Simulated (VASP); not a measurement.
Here is a VASP 6.6.1 calculation.

File INCAR:

```
SYSTEM = SmAl3Pd2
PREC     = Accurate       ! precision mode
ENCUT    = 520            ! plane-wave cutoff, eV
EDIFF    = 1E-6           ! SCF threshold, eV
ISMEAR   = -1             ! smearing method
SIGMA    = 0.05           ! smearing width, eV
LREAL    = .FALSE.        ! projectors in reciprocal space
LASPH    = .TRUE.         ! aspherical terms in the spheres
NELM     = 100            ! most SCF steps
ALGO     = Normal         ! electronic algorithm
ISIF     = 2              ! what is computed and relaxed
LWAVE    = .FALSE.        ! write WAVECAR
LCHARG   = .FALSE.        ! write CHGCAR
METAGGA  = R2SCAN         ! meta-GGA
LMIXTAU  = .TRUE.       
NBANDS   = 32             ! bands
```

File KPOINTS:

```
Automatic mesh
0
G
  5 5 5
  0 0 0
```

Contents of POSCAR:

```
SmAl3Pd2
1.0
    5.4131000000      0.0000000000      0.0000000000
   -2.7065500000      4.6878821132      0.0000000000
    0.0000000000      0.0000000000      4.1997100000
Sm Pd Al
1 2 3
Direct
    0.0000000000      0.0000000000      0.0000000000
    0.6666666667      0.3333333333      0.0000000000
    0.3333333333      0.6666666667      0.0000000000
    0.0000000000      0.5000000000      0.5000000000
    0.5000000000      0.5000000000      0.5000000000
    0.5000000000      0.0000000000      0.5000000000
```

Potentials or basis: VASP PAW PBE potentials, release 64 (Sm, Pd, Al).

Command:

```console
$ cat potpaw_PBE.64/Sm/POTCAR potpaw_PBE.64/Pd/POTCAR potpaw_PBE.64/Al/POTCAR > POTCAR
$ mpirun -np 1 vasp_std > vasp.out
```

(1) Estimate the band gap on the k mesh.

(2) Predict the pressure.

Results:

(1) none (metal or under the smearing width).

(2) 0.5 GPa.

Caveat: the PAW data sets were made with another functional, which shifts forces and pressure a little; without U or exact exchange the f levels are misplaced, which can close gaps and shift moments and volumes.

Run time: the r2SCAN single point behind this (6 atoms in its input) took 23 min of wall time on one MPI rank of AMD EPYC 7R43 (Zen 3). The host was shared with other jobs.
